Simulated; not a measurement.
Here is a calculation.

File input.yaml:

```yaml
crystal:
  lattice:
    - [-2.0531495496, 2.0531495496, 5.0246301279]
    - [2.0531495496, -2.0531495496, 5.0246301279]
    - [2.0531495496, 2.0531495496, -5.0246301279]
  atoms:
    - { symbol: Eu, position: [0.0, 0.0, 0.0], spin: 7.0 }
    - { symbol: Ge, position: [0.36472751, 0.36472751, 0.0] }
    - { symbol: Ge, position: [0.63527249, 0.63527249, 0.0] }
    - { symbol: Ni, position: [0.75, 0.25, 0.5], spin: 1.0 }
    - { symbol: Ni, position: [0.25, 0.75, 0.5], spin: 1.0 }
hamiltonian:
  xc: r2scan
  pseudopotentials: { kind: paw }
magnetization:
  spin_polarized: true
kpoints:
  mp_grid: { grid: [9, 9, 9] }
  band_path:
    path:
      - [[0.0, 0.0, 0.0], [0.0, 0.0, 0.5], [-0.0834839475, 0.0834839475, 0.5], [-0.2917419738, 0.2917419738, 0.2917419738], [0.0, 0.0, 0.0], [0.5, 0.5, -0.5], [0.2917419738, 0.7082580262, -0.2917419738], [0.0, 0.5, 0.0], [0.25, 0.25, 0.25], [0.5, 0.5, -0.0834839475], [0.5, 0.5, -0.5]]
      - [[0.0, 0.0, 0.5], [0.25, 0.25, 0.25]]
    npoints: 14
scf:
  occupations: { method: fermi_dirac, width: 0.05 }
  n_extra_bands: 12
output:
  forces: true
  stress: true
  eigenvalues: true
  fatbands: true
  write_density: true
  write_potential: true
  elf: true
  volumetric_format: npy
```

Potentials or basis: built-in PAW.

The run is started by

```bash
$ dft run input.yaml --threads 2 --pin off --max-ram 5632MiB --backend cpu --events-out ev --progress --plain --runs-dir out
```

Q: Predict the band gap on the k mesh.

A: None (metal or under the smearing width).

Q: What does it give for the largest force?

A: 0.009 eV/Å.

Forces on the atoms (eV/Å):
```
Eu   0.000  0.000  0.000
Ge   0.000  0.000  0.009
Ge   0.000  0.000 -0.009
Ni   0.000  0.000  0.000
Ni   0.000  0.000  0.000
```

Caveat: the magnetic or orbital state may not be the lowest; spin-orbit coupling is left out, which moves the levels of the heavy elements; without U or exact exchange the f levels are misplaced, which can close gaps and shift moments and volumes; the PAW data sets come from PBE, with cores solved anew for the run's functional, which leaves a small shift of forces and pressure. The state reached can hang on the start; a lower one may exist.

Time and hardware: the r2SCAN band structure behind this (5 atoms in its input) took 3.5 min of wall time on 2 threads of Arm Neoverse V1, with a peak memory of 1.3 GiB. The host was shared, and the program was a development build.
